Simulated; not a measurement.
MgSe:

```
Se Mg
1.0
     0.00000    2.72550    2.72550
     2.72550    0.00000    2.72550
     2.72550    2.72550    0.00000
Se Mg
1 1
Cartesian
  2.7255 2.7255 2.7255
  0.0000 0.0000 0.0000
```

| Quantity | Value |
| --- | --- |
| Program | unnamed code |
| Task | relaxation of cell and atoms |
| Functional | PBEsol |
| Dispersion | D3(BJ) |
| Potentials or basis | built-in PAW |
| Cutoff | 420 eV (not typed: the program's choice for these potentials) |
| k mesh | 8 × 8 × 8 |
| Occupations | fermi-dirac, width 0.05 eV |
| Spin | no spin polarisation |

At the start: volume 20.25 Å³/atom.

Problem. Where does the relaxation end?

Solution. It ends after 4 steps and the volume is 19.43 Å³/atom (-4.0 %); space group Fm-3m (No. 225, to 0.05 Å).

Step by step:
```csv
step,energy change (eV),largest force (eV/Å),volume (Å³)
1,0.0000,0.0000,40.49
2,-0.0138,0.0000,38.46
3,-0.0146,0.0000,38.86
4,-0.0145,0.0000,38.86
```

Final structure:
```yaml
crystal:
  lattice:
    - [0.00000, 2.68835, 2.68835]
    - [2.68835, 0.00000, 2.68835]
    - [2.68835, 2.68835, 0.00000]
  atoms:
    - { symbol: Se, position: [0.50000, 0.50000, 0.50000] }
    - { symbol: Mg, position: [0.00000, 0.00000, 0.00000] }
```

Caveat: the plane-wave basis is chosen anew once the cell has moved, so the energies of steps on either side of that aren't comparable; the PAW data sets come from PBE, with cores solved anew for the run's functional, which leaves a small shift of forces and pressure.

The PBEsol+D3(BJ) cell relaxation behind this (2 atoms in its input) took 2.6 s (wall time) on 2 threads of Arm Neoverse V2, with a peak memory of 0.3 GiB. Command: `dft run input.yaml --threads 2 --pin off --max-ram 5632MiB --backend cpu --events-out ev --progress --plain --runs-dir out`. The host was shared, and the program was a development build.
